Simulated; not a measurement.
## YbCu4Pd with hamiltonian.hubbard changed

Computed with a plane-wave PAW code (scalar-relativistic, PAW set soft_2): PBE, no spin polarisation, 420 eV cutoff, k-mesh 3×3×3. These are the settings of the reference run.

Cell:

```
cell
1.0
     0.0000    7.0823    0.0000
     0.0000    0.0000    7.0823
     7.0823    0.0000    0.0000
Cu Pd Yb
16 4 4
Direct
  0.6243 0.3757 0.3757
  0.1243 0.3757 0.8757
  0.6243 0.8757 0.8757
  0.1243 0.8757 0.3757
  0.3757 0.6243 0.3757
  0.8757 0.6243 0.8757
  0.3757 0.1243 0.8757
  0.8757 0.1243 0.3757
  0.6243 0.6243 0.6243
  0.1243 0.6243 0.1243
  0.6243 0.1243 0.1243
  0.1243 0.1243 0.6243
  0.3757 0.3757 0.6243
  0.8757 0.3757 0.1243
  0.3757 0.8757 0.1243
  0.8757 0.8757 0.6243
  0.2500 0.2500 0.2500
  0.7500 0.2500 0.7500
  0.2500 0.7500 0.7500
  0.7500 0.7500 0.2500
  0.0000 0.0000 0.0000
  0.5000 0.0000 0.5000
  0.0000 0.5000 0.5000
  0.5000 0.5000 0.0000
```

The reference run of this cell is solved again as a single point with these keys changed:

| key | reference run | changed run |
| --- | --- | --- |
| hamiltonian.hubbard | not typed | {sites: [{species: Cu, l: d, u_eff: 4.0}], double_counting: fll} |

Q: How far do the results move?

A: 

| quantity | reference run | changed run |
| --- | --- | --- |
| pressure (GPa) | -0.2 | 1.7 |
| largest force (eV/Å) | 0.00 | 0.02 |
| gap on the mesh (eV) | 0.00 | 0.00 |

The Hamiltonian isn't the same, so energies aren't compared. It took 17 iterations.

Caveats: the reference run: 4f shell without a U, which puts 4f levels too near the Fermi level; a single point, atoms not relaxed again; a change of U can also leave the f or d shell in another state.

Run times: 3 timed runs behind this (inputs of 6 to 24 atoms) needed 8.2 to 19 s of wall time each, on 8 threads of Intel Xeon Platinum 8175M (Skylake/Cascade Lake). Of these: PBE single point (24 atoms), 8.2 s; PBE cell relaxation (6 atoms), 19 s. Launch command: `dft run input.yaml --threads 8 --pin off --max-ram 14336MiB --backend cpu --events-out ev --progress --plain --runs-dir out`. This isn't a like-for-like benchmark. The hosts were shared, and the program was a development build.
